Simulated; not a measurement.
**Cd2TeSe under changes of volume**

One of the cells (32.061 Å³/atom); the others are scaled copies at fixed shape and fractional positions:

```xyz
4
Lattice="4.4913 0.0000 0.0000 -2.2456 3.8896 0.0000 0.0000 0.0000 7.3413" Properties=species:S:1:pos:R:3 pbc="T T T"
Te    0.0000    0.0000    4.6095
Cd    0.0000    0.0000    0.1109
Cd    2.2456    1.2965    3.5510
Se    2.2456    1.2965    0.8906
```

The cell comes from a database or a generator and needn't be the stable form of this composition.

| Quantity | Value |
| --- | --- |
| Program | unnamed code |
| Functional | PBE |
| Potentials or basis | built-in PAW |
| Cutoff | 420 eV (not typed: the program's choice for these potentials) |
| k mesh | 7 × 7 × 4 |
| Occupations | fermi-dirac, width 0.05 eV |
| Spin | no spin polarisation |

```tsv
volume (Å³/atom)	energy over the lowest point (meV/atom)	pressure (GPa)	gap on the mesh (eV)	largest force (eV/Å)
30.138	34.25	4.3	0.32	0.074
30.779	?	?	?	?
31.420	9.12	2.1	0.25	0.025
32.061	2.78	1.1	0.22	0.005
32.703	0.00	0.3	0.18	0.020
33.344	0.41	-0.5	0.15	0.037
33.985	3.67	-1.1	0.11	0.052
```

Task: What does the run at 30.779 Å³/atom give?

Result: Energy over the lowest point 19.46 meV/atom; pressure 3.1 GPa; gap on the mesh 0.29 eV; largest force 0.048 eV/Å.

Worked out: A Birch-Murnaghan fit of order 3 (a polynomial in V^(-2/3)) to the other rows has its minimum at 32.93 Å³/atom with B0 = V·E''(V) = 39 GPa and B' = 4.8 at fixed shape and positions, which overstates the stiffness. It gives 19.45 meV/atom at 30.779 Å³/atom, against the run's 19.46, and -dE/dV = 3.1 GPa, against 3.1. A straight line through the other rows of the gap, of slope -1.73 eV per unit of ln V (its deformation potential), gives 0.29 eV, against the run's 0.29.

Energies are extrapolated to zero smearing.

Caveats: odd divisions of the mesh miss points on the zone boundary, where band edges often lie, so the gap on the mesh can be too wide; spin-orbit coupling is left out, which moves the levels of the heavy elements.

Run times: 7 timed runs behind this (PBE single point; inputs of 4 atoms) took 6.4 to 10 s of wall time each (median 8.7 s), on 2 threads of Intel Xeon at 2.7 GHz. Launch command: `dft run input.yaml --threads 2 --pin off --max-ram 5120MiB --backend cpu --events-out ev --progress --plain --runs-dir out`. The hosts were shared, and the program was a development build.
